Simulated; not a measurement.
**VI₂ on a mismatched substrate**

These are results of DFT PBEsol, scalar-relativistic, plane waves, PAW, not measurements. Run with 420 eV cutoff, 9×9×4 k-mesh, Gaussian smearing of 0.02 eV, collinear spin.

Reference structure (relaxed):

```xyz
3
Lattice="4.0327 0.0000 0.0000 -2.0164 3.4924 0.0000 0.0000 0.0000 6.6996" Properties=species:S:1:pos:R:3 pbc="T T T"
V     0.0000    0.0000    0.0000
I     2.0164    1.1641    5.1597
I     0.0000    2.3283    1.5399
```

The a-b plane is strained alike in both directions, as on a substrate, while c and the atoms relax within the symmetry that the strain leaves. Stress is positive in compression; energies are free energies at the smearing used, per atom.

```tsv
strain (%)	c (Å)	σ in plane (GPa)	ΔE (meV/atom)
-1.5	6.7960	1.11	3.22
+0.0	6.6996	0.00	0.00
+1.5	6.6187	-1.03	3.09
```

Get the biaxial modulus twice, from the stresses and from the energies of the innermost pair.

From stress: M = −Δσ/Δε = (1.11 − (-1.03)) / 0.030 = 71 GPa. Two in-plane directions each store σε/2, so the energy density is Mε²: M = (mean ΔE)/(V ε²) = 3.15 meV / (31.452 Å³ × 0.015²) × 0.16022 GPa Å³/meV = 71 GPa. The two agree.

How does c respond, and up to what thickness can a film with 1 % or 2 % misfit stay coherent on a thick substrate?

c answers with ε_c = −0.88 ε. In an isotropic solid that ratio is 2ν/(1 − ν), so ν = r/(2 + r) = 0.31. A film of thickness h stores Mε²h per area, 7.1 mJ/m² per nm at 1 %. The Matthews–Blakeslee balance for pure edge misfit dislocations, h = b/(8πf(1 + ν)) × (ln(h/b) + 1), with b taken as the in-plane vector a = 4.03 Å, solved by iteration, gives 4.1 nm at f = 1 % and 1.4 nm at 2 %. This is an isotropic estimate in which the moduli cancel; the real Burgers vector, glide system, anisotropy and slow kinetics can shift it by a factor of a few, mostly upward.

Cost: 6 of the runs behind this (inputs of 3 atoms) took 39 s to 3.4 min of wall time each (median 87 s), on one thread (processor not recorded). For example: PBEsol single point, 39 s; PBEsol cell relaxation (2 runs), 3.3 to 3.4 min each. Launch command: `dft run input.yaml --threads 1 --pin off --max-ram 1331MiB --backend cpu --events-out ev --progress --plain --runs-dir out`. This isn't a like-for-like benchmark. The program was a development build.
